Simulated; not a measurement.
**CrAgSe2: reading a single point**

```xyz
4
Lattice="1.8354 1.0597 7.0551 -1.8354 1.0597 7.0551 0.0000 -2.1193 7.0551" Properties=species:S:1:pos:R:3 pbc="T T T"
Ag    0.0000    0.0000    3.1325
Cr    0.0000    0.0000    0.0000
Se    0.0000    0.0000    5.5877
Se    0.0000    0.0000   15.3449
```

Level: HSE06, collinear spin; 420 eV; 6×6×6 Γ-centred mesh; fermi-dirac occupations (width 0.1 eV); the program, fixed geometry.

Magnetic state (reached from a saved solution, and it need not be the lowest): Cr2 up.

How is the charge shared?

Bader charges in e: Cr +1.26, Ag +0.35, Se -0.85 to -0.76. In the mean Cr gives up most and Se takes most.

How large are the moments?

Cr2 +3.15 μB of spin moment in Bader basins; net size 3.00 μB a cell.

Is there a gap, and of what kind?

The gap is 0.96 eV, indirect or between spins (the least direct gap found is 1.78 eV).

What does the stress say?

The pressure is 3.2 GPa (compression positive), so with the atoms held at these fractions the cell would first expand; the forces are large, so a full relaxation may end otherwise.

Which atom feels the largest force, and which way?

The largest is on Cr2: 2.08 eV/Å, components (0.00, 0.00, -2.08). It makes 120° with the line to a nearest neighbour, Se4 at 2.45 Å.

Origin: a database entry at a rescaled volume. Caveats: forces this large suggest misplaced atoms in the database entry; atoms or cell far from equilibrium; the exchange threshold is loose for a stress; the SCF threshold is loose for a stress.

Run time: the run behind this (4 atoms in its input) took 7.9 min of wall time on 2 threads (processor not recorded). The program was a development build.
